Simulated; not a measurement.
Relaxed (100) slab cut from ZrRh (space group Pm-3m (No. 221)); the slab's formula is ZrRh, its outer planes Rh (top) and Zr (bottom):

```xyz
8
Lattice="3.2938 0.0000 0.0000 0.0000 3.2938 0.0000 0.0000 0.0000 26.5282" Properties=species:S:1:pos:R:3 pbc="T T T"
Zr    1.6469    1.6469    7.6547
Rh    0.0000    0.0000    9.0975
Zr    1.6469    1.6469   10.8177
Rh    0.0000    0.0000   12.5135
Zr    1.6469    1.6469   14.0935
Rh    0.0000    0.0000   15.7300
Zr    1.6469    1.6469   17.4643
Rh    0.0000    0.0000   18.7414
```

Computed with DFT PBE, scalar-relativistic, plane waves, PAW. Cutoff 420 eV; k points 11×11×1 on the computed 8-atom cell (Γ-centred); Gaussian smearing, width 0.10 eV; no spin polarisation. The cell repeats along c with a dipole correction in the vacuum.

The potential is the smooth part; its values at the atoms depend on the PAW datasets.

**Question.** How does the plane-averaged electrostatic potential energy of an electron run along c, counted from the Fermi level?

**Answer.** z (Å), V (eV) and a bar:
```
     2.95       4.07 #############################
     3.24       4.07 #############################
     3.54       4.06 #############################
     3.83       4.05 #############################
     4.13       4.03 #############################
     4.42       4.00 #############################
     4.72       3.94 #############################
     5.01       3.83 #############################
     5.31       3.64 #############################
     5.60       3.29 ############################
     5.90       2.71 ###########################
     6.19       1.71 ##########################
     6.48       0.05 #######################
     6.78      -2.84 ###################
     7.07      -7.88 ###########
     7.37     -13.02 ###
     7.66     -15.12
     7.96     -13.31 ###
     8.25     -10.07 ########
     8.55     -10.68 #######
     8.84     -13.83 ##
     9.14     -14.71 #
     9.43     -11.85 #####
     9.73      -7.16 ############
    10.02      -5.69 ###############
    10.32      -9.67 ########
    10.61     -13.86 ##
    10.91     -14.69 #
    11.20     -11.57 ######
    11.50      -6.92 #############
    11.79      -6.22 ##############
    12.09     -10.38 #######
    12.38     -14.04 ##
    12.67     -14.06 ##
    12.97     -10.69 #######
    13.26      -7.60 ############
    13.56      -9.73 ########
    13.85     -13.76 ##
    14.15     -14.94
    14.44     -12.22 #####
    14.74      -7.76 ###########
    15.03      -7.09 ############
    15.33     -11.07 ######
    15.62     -14.23 ##
    15.92     -13.54 ###
    16.21      -9.42 #########
    16.51      -5.60 ###############
    16.80      -7.04 ############
    17.10     -11.76 #####
    17.39     -14.85 #
    17.69     -14.45 #
    17.98     -12.72 ####
    18.27     -13.44 ###
    18.57     -15.23
    18.86     -14.13 ##
    19.16      -9.10 #########
    19.45      -2.44 ####################
    19.75       1.67 ##########################
    20.04       3.13 ############################
    20.34       3.81 #############################
    20.63       4.13 ##############################
    20.93       4.29 ##############################
    21.22       4.37 ##############################
    21.52       4.41 ##############################
    21.81       4.43 ##############################
    22.11       4.44 ##############################
    22.40       4.44 ##############################
    22.70       4.44 ##############################
    22.99       4.44 ##############################
    23.29       4.44 ##############################
    23.58       4.45 ##############################
```

The vacuum level lies 4.45 eV (top face) and 4.07 eV (bottom face) above the Fermi level.

Charge leaks into the vacuum, so work functions can be off.

Wall time of the runs: PBE cell relaxation (2 atoms), 12 s on one thread of Intel Xeon Platinum 8488C (Sapphire Rapids); PBE relaxation (8 atoms), 3 min on one thread (processor not recorded). The times give a sense of scale, and aren't a controlled comparison. Some hosts were shared, so the times are rough. The program was a development build.
